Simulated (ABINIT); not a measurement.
MoPt:

```
CELL_PARAMETERS angstrom
2.82147 0.00000 0.00000
-1.41074 2.44347 0.00000
0.00000 0.00000 4.52709
ATOMIC_POSITIONS crystal
Pt 0.33333 0.66667 0.50000
Mo 0.66667 0.33333 0.00000
```

The cell comes from a database or a generator and needn't be the stable form of this composition.

- Program: ABINIT 10.8.3 (patched build)
- Task: single point
- Functional: PBE
- Potentials or basis: JTH PAW PBE v2.0
- Cutoff: 435 eV
- k mesh: 11 × 11 × 6
- Occupations: fermi-dirac, width 0.05 eV
- Spin: no spin polarisation

On this cell: pressure -1.5 GPa; largest force under 0.003 eV/Å; band gap on the k mesh none (metal or under the smearing width).

The same run follows on a disturbed copy (atoms moved at random, drawn with an rms of 0.05 Å):

```xyz
2
Lattice="2.8215 0.0000 0.0000 -1.4107 2.4435 0.0000 0.0000 0.0000 4.5271" Properties=species:S:1:pos:R:3 pbc="T T T"
Pt    0.0150    1.6379    2.2794
Mo    1.4444    0.8088    0.0595
```

Problem. What changes?

Solution. The energy (extrapolated to zero smearing) moves by +5.6 meV/atom; pressure -1.2 GPa; largest force 0.455 eV/Å; band gap on the k mesh none (metal or under the smearing width).

Forces in eV/Å, atoms in the order of the input:
```
Pt   0.091 -0.073  0.440
Mo  -0.091  0.073 -0.440
```

Stress tensor (GPa, compression positive):
```
-1.94  0.26  0.11
 0.26 -1.50 -0.08
 0.11 -0.08 -0.25
```

Of two timed runs behind this (PBE single point; inputs of 2 atoms), the shorter took 26 s of wall time and the longer 2.1 min, on one thread of Arm Neoverse V2. Launch command: `abinit run.abi > log 2>&1`. The hosts were shared, so the times are rough.
